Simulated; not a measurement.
# TaAl3: relaxing cell and atoms

Aim: in TaAl3, a database structure at a slightly changed volume, relax cell and atoms, then read levels, charges and fields where it ends.

Computed, not measured: unnamed code, DFT, PBE, no spin polarisation, plane waves, PAW.

**1. The structure**

The structure is tetragonal, space group I4/mmm (No. 139). The conventional cell has a = 3.857 Å, b = 3.857 Å, c = 8.576 Å, α = 90.00°, β = 90.00°, γ = 90.00°. Ta (site symmetry 4/mmm) has 12 Al at 2.73 to 2.88 Å as nearest neighbours. Around Al (site symmetry 4/mmm) lie 4 Ta at 2.73 Å and 8 Al at 2.88 Å. Around Al (site symmetry -4m2) lie 8 Al at 2.73 to 2.88 Å and 4 Ta at 2.88 Å.

In its conventional cell, by symmetry (the run takes the cell typed in the input):

```cif
data_structure
_symmetry_space_group_name_H-M 'I4/mmm'
_symmetry_Int_Tables_number 139
_cell_length_a 3.8572
_cell_length_b 3.8572
_cell_length_c 8.5757
_cell_angle_alpha 90.000
_cell_angle_beta 90.000
_cell_angle_gamma 90.000
_cell_volume 127.59
loop_
_atom_site_label
_atom_site_type_symbol
_atom_site_symmetry_multiplicity
_atom_site_Wyckoff_symbol
_atom_site_fract_x
_atom_site_fract_y
_atom_site_fract_z
_atom_site_occupancy
Ta1 Ta 2 b 0.50000 0.50000 0.00000 1
Al1 Al 2 a 0.00000 0.00000 0.00000 1
Al2 Al 4 d 0.50000 0.00000 0.75000 1
```

It starts from an earlier solution of the starting cell (checkpoint.read).

**2. Relaxing**

input.yaml reads:

```yaml
crystal:
  lattice:
    - [0.0, 3.85718, 0.0]
    - [3.85718, 0.0, 0.0]
    - [1.92859, 1.92859, -4.287864]
  atoms:
    - { symbol: Ta, position: [0.5, 0.5, 0.0] }
    - { symbol: Al, position: [0.0, 0.0, 0.0] }
    - { symbol: Al, position: [0.75, 0.25, 0.5] }
    - { symbol: Al, position: [0.25, 0.75, 0.5] }
  symmetry: { tolerance: 0.0003 }
kpoints:
  mp_grid: { grid: [8, 8, 8], shift: [0, 0, 0] }
magnetization:
  spin_polarized: false
scf:
  occupations: { method: fermi_dirac }
  lower_state_search: "off"
hamiltonian:
  pseudopotentials: { kind: paw }
  xc: pbe
basis:
  ecutwfc: 420
  fft_grid_basis: typed
relax:
  max_steps: 60
  cell: { p_target: 0.0 }
output:
  forces: true
  stress: true
  eigenvalues: true
  bader: true
  populations: true
  elf: true
  write_potential: true
  volumetric_format: npy
  dos:
    e_range: [-12, 8]
    de: 0.05
    projected: { site_lists: { Al: [Al], Ta: [Ta] } }
  write_density: true
checkpoint:
  read: saved_state
```

Run with:

```bash
$ dft run input.yaml --threads 2 --pin off --max-ram 3584MiB --backend cpu --events-out ev --progress --plain --runs-dir out
```

**Question.** What will these runs give? Wanted: moves; energy gained; largest move; cell; volume; pressure at the end; character; Bader charges.

The runs gave:

| quantity | value |
| --- | --- |
| moves | 2 |
| energy gained | 0.0 meV/atom |
| largest move | 0.00 Å |
| space group (0.01 Å), before / after | I4/mmm / I4/mmm |
| cell | a = 3.859 Å, b = 3.859 Å, c = 5.080 Å, α = 67.68°, β = 67.68°, γ = 90.00° |
| volume | 15.95 Å³/atom (+0.0 %) |
| pressure at the end | 0.00 GPa |
| formation energy (elements from separate runs) | -0.32 eV/atom |
| character | metal |
| density of states, mean within 0.25 eV of the Fermi level | 0.46 per eV per cell |
| Bader charges | Ta -0.94, Al +0.30 to +0.35 e |

In words: The volume kept its value, and the atoms end where they began within the cell. The run held to 16 symmetry operations, so a lower structure without them is not ruled out. Bands cross the Fermi level: a metal; within 0.25 eV of the Fermi level the density of states averages 0.46 per eV per cell, mostly Ta d (65 %) and Al p (24 %). Set against separate runs on the elements (Ta bcc, Al fcc), it forms at -0.32 eV per atom, which says nothing yet of rival compounds. By Bader's partition Al gives up most (+0.31 e) and Ta takes most (-0.94 e), against the order of Pauling's electronegativities.

Time and hardware: the run behind this (4 atoms in its input) took 33 s (wall time) on 2 threads of Arm Neoverse V2. The host was shared, so the time is rough. The program was a development build.
